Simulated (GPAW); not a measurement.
# CSO (R3m) in GPAW: convergence with plane-wave cutoff (eV)

Aim: find how far plane-wave cutoff (eV) must go before the results for CSO settle, at r2SCAN. This setting moves, with any that are tied to it; all else stays.

Everything below comes from runs of GPAW 26.7.0. Logs are shortened: lines on timing, memory, paths and dates and some standing lists are left out, and cuts for length are marked. The log counts tension as positive stress, the text compression.

### 1 The crystal as given

The structure is trigonal, space group R3m (No. 160). The conventional cell has a = 6.588 Å, b = 6.588 Å, c = 6.071 Å, α = 90.00°, β = 90.00°, γ = 120.00°. S (site symmetry 3m) has 1 C at 1.56 Å as nearest neighbours. O (site symmetry 3m) is surrounded by 1 C at 1.18 Å. Around C (site symmetry 3m) lie 1 O at 1.18 Å.

The cell comes from a database or a generator and needn't be the stable form of this composition.

### 2 With plane-wave cutoff (eV) 300

Contents of run.py:

```python
from ase.dft.bandgap import bandgap
from ase.io import read, write
from ase.units import GPa
from gpaw import GPAW, PW

atoms = read('POSCAR')

calc = GPAW(mode=PW(300),
            xc='MGGA_X_R2SCAN+MGGA_C_R2SCAN',
            kpts={'size': (4, 4, 4), 'gamma': True},
            occupations={'name': 'fermi-dirac', 'width': 0.05},
            nbands=17,
            convergence={'density': 1e-05, 'energy': 1e-05},
            maxiter=100,
            txt='gpaw.txt')
atoms.calc = calc
energy = atoms.get_potential_energy()
forces = atoms.get_forces()
stress = atoms.get_stress()
calc.write('gs.gpw')
write('result.traj', atoms)
print(f'Energy: {energy:.6f} eV')
print('Forces (eV/A):')
print(forces.round(4))
print('Stress (GPa):', (stress / GPa).round(3))
print('Fermi level:', round(calc.get_fermi_level(), 4), 'eV')
print(f'Gap: {bandgap(calc)[0]:.4f} eV, direct: {bandgap(calc, direct=True)[0]:.4f} eV')
```

Contents of POSCAR:

```
CSO
1.0
    3.2939890256      1.9017854506      2.0235195782
   -3.2939890256      1.9017854506      2.0235195782
    0.0000000000     -3.8035709013      2.0235195782
S O C
1 1 1
Direct
    0.5410040000      0.5410040000      0.5410040000
    0.9914930000      0.9914930000      0.9914930000
    0.7977030000      0.7977030000      0.7977030000
```

Potentials or basis: GPAW PAW data sets (gpaw-data 1.2.1), pw.

Launch:

```
> OMP_NUM_THREADS=1 python run.py
```

gpaw.txt:

```text
__  _  _
 | _ |_)|_||  |
 |__||  | ||/\| - 26.7.0

Input parameters:
  mode=PW(ecut=300.0),
  convergence={'density': 1e-05, 'energy': 1e-05},
  kpts=MonkhorstPack(size=(4, 4, 4), gamma=True),
  maxiter=100,
  nbands=17,
  occupations=Occupations(name='fermi-dirac', width=0.05),
  xc=XC(name='MGGA_X_R2SCAN+MGGA_C_R2SCAN')

Diagonalizing LCAO Hamiltonian
Converting LCAO to pw mode

       O

       C

       S

Atoms  # Å, Bohr magnetons
|   | symbol |         x |         y |        z |    initial magnetic moments |
|---|--------|-----------|-----------|----------|-----------------------------|
| 0 |      S |  0.000000 | -0.000000 | 3.284197 | ( 0.0000,  0.0000,  0.0000) |
| 1 |      O | -0.000000 | -0.000000 | 6.018916 | ( 0.0000,  0.0000,  0.0000) |
| 2 |      C | -0.000000 | -0.000000 | 4.842503 | ( 0.0000,  0.0000,  0.0000) |

Unit cell  # Å
| periodic |         x |         y |        z |  lengths |    angles |
|----------|-----------|-----------|----------|----------|-----------|
|      yes |  3.293989 |  1.901785 | 2.023520 | 4.308339 | 99.735955 |
|      yes | -3.293989 |  1.901785 | 2.023520 | 4.308339 | 99.735955 |
|      yes |  0.000000 | -3.803571 | 2.023520 | 4.308339 | 99.735955 |

Number of symmetries: 6
Symmetry operations  # r_c * U_cc + t_c -> r_c
|   | kind |            matrix            |
|---|------|------------------------------|
| 0 |  E   |  1, 0, 0,  0, 1, 0,  0, 0, 1 |
| 1 |  σ   |  1, 0, 0,  0, 0, 1,  0, 1, 0 |
| 2 |  σ   |  0, 1, 0,  1, 0, 0,  0, 0, 1 |
| 3 |  C3  |  0, 1, 0,  0, 0, 1,  1, 0, 0 |
| 4 |  C3  |  0, 0, 1,  1, 0, 0,  0, 1, 0 |
| 5 |  σ   |  0, 0, 1,  0, 1, 0,  1, 0, 0 |

BZ-sampling:
  Number of BZ points: 64
  Number of IBZ points: 13

  Monkhorst-Pack size: [4, 4, 4]
  Monkhorst-Pack shift: [0.125, 0.125, 0.125]

K-points  # in reciprocal-cell coordinates
|     |                                coordinates |     weight |
|-----|--------------------------------------------|------------|
|   0 | (  0.00000000,   0.00000000,   0.00000000) | 0.01562500 |
|   1 | (  0.25000000,   0.00000000,  -0.25000000) | 0.09375000 |
|   2 | (  0.25000000,   0.00000000,   0.00000000) | 0.09375000 |
|   3 | (  0.25000000,   0.25000000,  -0.25000000) | 0.09375000 |
|   4 | (  0.25000000,   0.25000000,   0.00000000) | 0.09375000 |
|   5 | (  0.25000000,   0.25000000,   0.25000000) | 0.03125000 |
|   6 | (  0.50000000,   0.00000000,   0.00000000) | 0.04687500 |
|   7 | (  0.50000000,   0.25000000,  -0.25000000) | 0.09375000 |
|   8 | (  0.50000000,   0.25000000,   0.00000000) | 0.18750000 |
|   9 | (  0.50000000,   0.25000000,   0.25000000) | 0.09375000 |
| ... |                                            |            |
|  12 | (  0.50000000,   0.50000000,   0.50000000) | 0.01562500 |

Plane wave coefficients: 909
Cutoff: 300.0 eV

Spin-components: 1 (collinear spins)
Bands:           17
Projectors:      15
Spin-degeneracy: 2
Datatype:        complex128

Parallelization:
  kpt:    1
  domain: 1
  band:   1

Density:
  Valence electrons: 16.0
  Components: 1
  Grid points: [18 18 18]
  Charge: 0.0  # |e|

Potential:
  Grid points: [18 18 18]

species:
  S:
    name:    Sulfur
    Z:       16.0
    valence: 6
    core:    10
    charge:  0.0  # [|e|]
    compensation charges:
      type: gauss
      rc: 0.24  # [Å]
      lmax: 2
    cutoffs:
      filter: 1.77  # [Å]
      core: 1.66  # [Å]
    projectors
    | kind |    occ | energy [eV] | rcut [Å] |
    |------|--------|-------------|----------|
    |   3s |  2.000 |     -17.254 |    0.974 |
    |   3p |  4.000 |      -7.008 |    0.979 |
    |    s |        |       9.957 |    0.974 |
    |    p |        |      20.203 |    0.979 |
    |    d |        |       0.000 |    0.900 |

    Using partial waves for S as LCAO basis

  O:
    name:    Oxygen
    Z:       8.0
    valence: 6
    core:    2
    charge:  0.0  # [|e|]
    compensation charges:
      type: gauss
      rc: 0.21  # [Å]
      lmax: 2
    cutoffs:
      filter: 1.17  # [Å]
      core: 0.83  # [Å]
    projectors
    | kind |    occ | energy [eV] | rcut [Å] |
    |------|--------|-------------|----------|
    |   2s |  2.000 |     -23.961 |    0.688 |
    |   2p |  4.000 |      -9.029 |    0.598 |
    |    s |        |       3.251 |    0.688 |
    |    p |        |      18.182 |    0.598 |
    |    d |        |       0.000 |    0.619 |

    Using partial waves for O as LCAO basis

  C:
    name:    Carbon
    Z:       6.0
    valence: 4
    core:    2
    charge:  0.0  # [|e|]
    compensation charges:
      type: gauss
      rc: 0.20  # [Å]
      lmax: 2
    cutoffs:
      filter: 1.14  # [Å]
      core: 1.14  # [Å]
    projectors
    | kind |    occ | energy [eV] | rcut [Å] |
    |------|--------|-------------|----------|
    |   2s |  2.000 |     -13.751 |    0.635 |
    |   2p |  2.000 |      -5.284 |    0.635 |
    |    s |        |      13.461 |    0.635 |
    |    p |        |      21.927 |    0.635 |
    |    d |        |       0.000 |    0.635 |

    Using partial waves for C as LCAO basis

Reference energy: -13926.100314  # eV

eigensolver:
  PPCG
  Converge bands: occupied
  niter=2

density mixing:
  MSR1-Mixer
  Pratt-step length: 0.05
  Maximum mixing coefficient: 0.75
  Old densities: 10
  SVD Regularization: 0.005
  Good broyden scale: 1.0
  Trust region scale: 1.0
  Backstep threshold: 4.0
  History deletion threshold: 6.0
  Fourier metric: weight=20.0, sigma=0.015

occupation numbers:
  Fermi-Dirac:
    width: 0.0500  # eV

poisson solver:
  ecut: 2400.0  # eV

xc functional:
  name: MGGA_X_R2SCAN+MGGA_C_R2SCAN with 2 nearest neighbor stencil

convergence criteria:
- Maximum integral of absolute [dens]ity change: 1e-05 electrons / valence electron
- Maximum [total energy] change in last 3 cyles: 1e-05 eV / valence electron
- Maximum integral of absolute [eigenst]ate change: 4e-08 eV^2 / valence electron
maximum number of iterations: 100

SCF iterations
|iter     | |      energy | eigst |  dens |
|---------|-|-------------|-------|-------|
|iter:   1| |  -23.703187 | +0.26 |       |
|iter:   2| |  -17.848419 | -1.67 | -0.98 |
|iter:   3| |  -19.041433 | -1.12 | -1.00 |
|iter:   4| |  -17.795343 | -1.28 | -0.94 |
|iter:   5| |  -17.763931 | -2.38 | -1.41 |
|iter:   6| |  -17.761614 | -3.35 | -1.75 |
|iter:   7| |  -17.761152 | -4.08 | -2.37 |
|iter:   8| |  -17.761360 | -5.34 | -2.78 |
|iter:   9| |  -17.761374 | -6.06 | -3.29 |
|iter:  10| |  -17.761376c| -7.46c| -4.14 |
|iter:  11| |  -17.761376c| -7.64c| -4.64 |
|iter:  12| |  -17.761376c| -8.63c| -5.36c|

Converged in 12 steps
Energy contributions relative to reference atoms: (reference = -13926.100314)

Energy contributions:
  Kinetic:         -14.699648
  Coulomb:          17.195164
  Zero:             -0.103846
  External:          0.000000
  Xc:              -20.153045
  Entropy:          -0.000000
  Spinorbit:         0.000000
  ----------------------------
  Free energy:     -17.761376
  Extrapolated:    -17.761376

dipole moment: (-0.000000, -0.000000, 18.038463)  # |e|*Ang

Fermi level: -0.103
Eigenvalues  # (at kpt = [0.000, 0.000, 0.000])
| band index |      eig [eV] | occ [0-2] |
|------------|---------------|-----------|
|          0 |       -25.941 |     2.000 |
|          1 |       -16.563 |     2.000 |
|          2 |        -9.579 |     2.000 |
|          3 |        -6.694 |     2.000 |
|          4 |        -6.694 |     2.000 |
|          5 |        -6.653 |     2.000 |
[... 9 lines left out ...]
|         15 |        11.509 |     0.000 |
|         16 |        13.747 |     0.000 |

Gap: 5.446 eV
Transition (v -> c):
  (s=0, k=6, n=7, [0.50, 0.00, 0.00]) -> (s=0, k=10, n=8, [0.50, 0.50, 0.00])
Direct/indirect transitions are different
Direct gap: 5.591 eV
Transition at: (s=0, k=6, n=7, [0.50, 0.00, 0.00])

Forces  # eV/Ang
|        x |        y |        z |
|----------|----------|----------|
|  0.00000 |  0.00000 | -0.32708 |  # S    0
|  0.00000 | -0.00000 |  1.30906 |  # O    1
| -0.00000 |  0.00000 | -0.89816 |  # C    2

Stress tensor  # eV/Ang^3
|        x |        y |        z |
|----------|----------|----------|
| 0.270782 | 0.000000 | 0.000000 |
| 0.000000 | 0.270782 | 0.000000 |
| 0.000000 | 0.000000 | 0.262088 |

# Writing to gs.gpw (mode='')
```

It took 17 s on 1 thread of Arm Neoverse V1, shared host; peak memory 0.19 GiB.

What came out:

```
Free energy            : -17.7614 eV
Pressure               : -42.9 GPa
Band gap on the k mesh : 5.45 eV, indirect (least direct gap 5.59 eV)
```

### 3 With plane-wave cutoff (eV) 350

Edit run.py of step 2 so:

```diff
@@ -7,3 +7,3 @@
 
-calc = GPAW(mode=PW(300),
+calc = GPAW(mode=PW(350),
             xc='MGGA_X_R2SCAN+MGGA_C_R2SCAN',
```

POSCAR is that of step 2.

Potentials or basis: GPAW PAW data sets (gpaw-data 1.2.1), pw.

Launch:

```
> OMP_NUM_THREADS=1 python run.py
```

It took 14 s on 1 thread of Arm Neoverse V1, shared host; peak memory 0.2 GiB.

What came out:

```yaml
Free_energy: -21.6475 eV
Pressure: -27.3 GPa
Largest_force: 0.170 eV/Å
Band_gap_on_the_k_mesh: 5.41 eV, indirect (least direct gap 5.54 eV)
```

### 4 With plane-wave cutoff (eV) 400

Edit run.py of step 3 so:

```diff
@@ -7,3 +7,3 @@
 
-calc = GPAW(mode=PW(350),
+calc = GPAW(mode=PW(400),
             xc='MGGA_X_R2SCAN+MGGA_C_R2SCAN',
```

POSCAR is that of step 3.

Launch:

```
> OMP_NUM_THREADS=1 python run.py
```

Run time: 15 s. Hardware: 1 thread of Arm Neoverse V1, shared host; peak memory 0.2 GiB.

What came out:

| Quantity | Value |
| --- | --- |
| Free energy | -23.6585 eV |
| Pressure | -16.5 GPa |
| Band gap on the k mesh | 5.41 eV, indirect (least direct gap 5.53 eV) |

### 5 With plane-wave cutoff (eV) 500

Edit run.py of step 4 so:

```diff
@@ -7,3 +7,3 @@
 
-calc = GPAW(mode=PW(400),
+calc = GPAW(mode=PW(500),
             xc='MGGA_X_R2SCAN+MGGA_C_R2SCAN',
```

POSCAR is that of step 4.

Launch:

```
> OMP_NUM_THREADS=1 python run.py
```

Run time: 30 s. Hardware: 1 thread of Arm Neoverse V1, shared host; peak memory 0.22 GiB.

What came out:

* Free energy: -25.1317 eV
* Pressure: -6.0 GPa
* Largest force: 1.326 eV/Å
* Band gap on the k mesh: 5.40 eV, indirect (least direct gap 5.52 eV)

### 6 With plane-wave cutoff (eV) 600

Edit run.py of step 5 so:

```diff
@@ -7,3 +7,3 @@
 
-calc = GPAW(mode=PW(500),
+calc = GPAW(mode=PW(600),
             xc='MGGA_X_R2SCAN+MGGA_C_R2SCAN',
```

POSCAR is that of step 5.

Potentials or basis: GPAW PAW data sets (gpaw-data 1.2.1), pw.

Launch:

```
> OMP_NUM_THREADS=1 python run.py
```

Run time: 28 s. Hardware: 1 thread of Arm Neoverse V1, shared host; peak memory 0.23 GiB.

The run converged. Its results:

```yaml
Free_energy: -25.4757 eV
Pressure: -2.7 GPa
Largest_force: 1.363 eV/Å
Band_gap_on_the_k_mesh: 5.40 eV, indirect (least direct gap 5.52 eV)
```

### 7 With plane-wave cutoff (eV) 700

Edit run.py of step 6 so:

```diff
@@ -7,3 +7,3 @@
 
-calc = GPAW(mode=PW(600),
+calc = GPAW(mode=PW(700),
             xc='MGGA_X_R2SCAN+MGGA_C_R2SCAN',
```

POSCAR is that of step 6.

Launch:

```
> OMP_NUM_THREADS=1 python run.py
```

Wall time 45 s (1 thread of Arm Neoverse V1, shared host); peak memory 0.24 GiB.

Results (log left out):

- Free energy: -25.5475 eV
- Pressure: -1.8 GPa
- Largest force: 1.385 eV/Å
- Band gap on the k mesh: 5.40 eV, indirect (least direct gap 5.52 eV)

### 8 With plane-wave cutoff (eV) 800

Edit run.py of step 7 so:

```diff
@@ -7,3 +7,3 @@
 
-calc = GPAW(mode=PW(700),
+calc = GPAW(mode=PW(800),
             xc='MGGA_X_R2SCAN+MGGA_C_R2SCAN',
```

POSCAR is that of step 7.

Launch:

```
> OMP_NUM_THREADS=1 python run.py
```

It took 58 s on 1 thread of Arm Neoverse V1, shared host; peak memory 0.26 GiB.

It converged, with:

- Free energy: -25.5628 eV
- Pressure: -1.7 GPa
- Largest force: 1.412 eV/Å
- Band gap on the k mesh: 5.40 eV, indirect (least direct gap 5.52 eV)

### 9 With plane-wave cutoff (eV) 1000

Edit run.py of step 8 so:

```diff
@@ -7,3 +7,3 @@
 
-calc = GPAW(mode=PW(800),
+calc = GPAW(mode=PW(1000),
             xc='MGGA_X_R2SCAN+MGGA_C_R2SCAN',
```

POSCAR is that of step 8.

Potentials or basis: GPAW PAW data sets (gpaw-data 1.2.1), pw.

Launch:

```
> OMP_NUM_THREADS=1 python run.py
```

Run time: 50 s. Hardware: 1 thread of Arm Neoverse V1, shared host; peak memory 0.28 GiB.

The run converged. Its results:

- Free energy: -25.5755 eV
- Pressure: -1.6 GPa
- Largest force: 1.421 eV/Å
- Band gap on the k mesh: 5.40 eV, indirect (least direct gap 5.52 eV)

### 10 With plane-wave cutoff (eV) 1200

Edit run.py of step 9 so:

```diff
@@ -7,3 +7,3 @@
 
-calc = GPAW(mode=PW(1000),
+calc = GPAW(mode=PW(1200),
             xc='MGGA_X_R2SCAN+MGGA_C_R2SCAN',
```

POSCAR is that of step 9.

Launch:

```
> OMP_NUM_THREADS=1 python run.py
```

It took 97 s on 1 thread of Arm Neoverse V1, shared host; peak memory 0.32 GiB.

The run converged. Its results:

```yaml
Free_energy: -25.5801 eV
Pressure: -1.6 GPa
Largest_force: 1.425 eV/Å
Band_gap_on_the_k_mesh: 5.40 eV, indirect (least direct gap 5.52 eV)
```

### 11 Result

| plane-wave cutoff (eV) | energy less the tightest run, at zero smearing (meV/atom) | pressure (GPa) | gap on the mesh (eV) | SCF cycles | CPU time (s) | peak memory (GiB) |
| --- | --- | --- | --- | --- | --- | --- |
| 300 | 2606.24 | -42.92 | 5.446 | 12 | 17 | 0.19 |
| 350 | 1310.87 | -27.28 | 5.414 | 12 | 14 | 0.2 |
| 400 | 640.55 | -16.48 | 5.409 | 12 | 15 | 0.2 |
| 500 | 149.48 | -6.00 | 5.397 | 11 | 30 | 0.22 |
| 600 | 34.80 | -2.69 | 5.396 | 11 | 28 | 0.23 |
| 700 | 10.86 | -1.82 | 5.396 | 11 | 45 | 0.24 |
| 800 | 5.76 | -1.66 | 5.396 | 11 | 58 | 0.26 |
| 1000 | 1.53 | -1.60 | 5.396 | 11 | 50 | 0.28 |
| 1200 | 0.00 | -1.57 | 5.396 | 11 | 97 | 0.32 |

Against the tightest run, the pressure stays within 0.1 GPa from 800 on; the gap on the mesh stays within 0.01 eV from 500 on. Not settled before the last step: the energy (to 1 meV/atom). The tightest run that finished is the yardstick and may itself not be fully converged.

Caveats: the PAW data sets were made with another functional, which shifts forces and pressure a little.
